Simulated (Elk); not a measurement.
## BaTe under changes of volume

One of the cells (39.652 Å³/atom); the others are scaled copies at fixed shape and fractional positions:

```
CELL_PARAMETERS angstrom
0.00000 3.41000 3.41000
3.41000 0.00000 3.41000
3.41000 3.41000 0.00000
ATOMIC_POSITIONS crystal
Ba 0.00000 0.00000 0.00000
Te 0.50000 0.50000 0.50000
```

| Property | Result |
| --- | --- |
| Program | Elk 11.2.3 (patched build) |
| Functional | PBEsol |
| Potentials or basis | APW+lo converged |
| rgkmax | 10 |
| k mesh | 7 × 7 × 7 |
| Occupations | fermi-dirac, width 0.05 eV |
| Spin | no spin polarisation |

```csv
volume (Å³/atom),energy over the lowest point (meV/atom),gap on the mesh (eV)
37.273,60.87,1.23
38.066,39.95,1.29
38.859,?,?
39.652,12.33,1.39
40.445,4.75,1.44
41.238,0.79,1.48
42.031,0.00,1.52
```

What does the run at 38.859 Å³/atom give?

Energy over the lowest point 23.93 meV/atom; gap on the mesh 1.34 eV.

Worked out: A Birch-Murnaghan fit of order 3 (a polynomial in V^(-2/3)) to the other rows has its minimum at 41.83 Å³/atom with B0 = V·E''(V) = 32 GPa and B' = 4.5. It gives 23.92 meV/atom at 38.859 Å³/atom, against the run's 23.93. A straight line through the other rows of the gap, of slope 2.42 eV per unit of ln V, gives 1.34 eV, against the run's 1.34.

Energies are extrapolated to zero smearing.

Caveats: spin-orbit coupling is left out, which moves the levels of the heavy elements; an odd mesh through Γ misses points on the zone boundary, where band edges often lie; some core charge leaks from the spheres.

Run times: 7 timed runs behind this (PBEsol equation of state; inputs of 2 atoms) took 44 to 53 s of wall time each (median 45 s), on 2 threads of Arm Neoverse V1. Launch command: `OMP_NUM_THREADS=2 elk`. The hosts were shared with other jobs, which can slow a run.
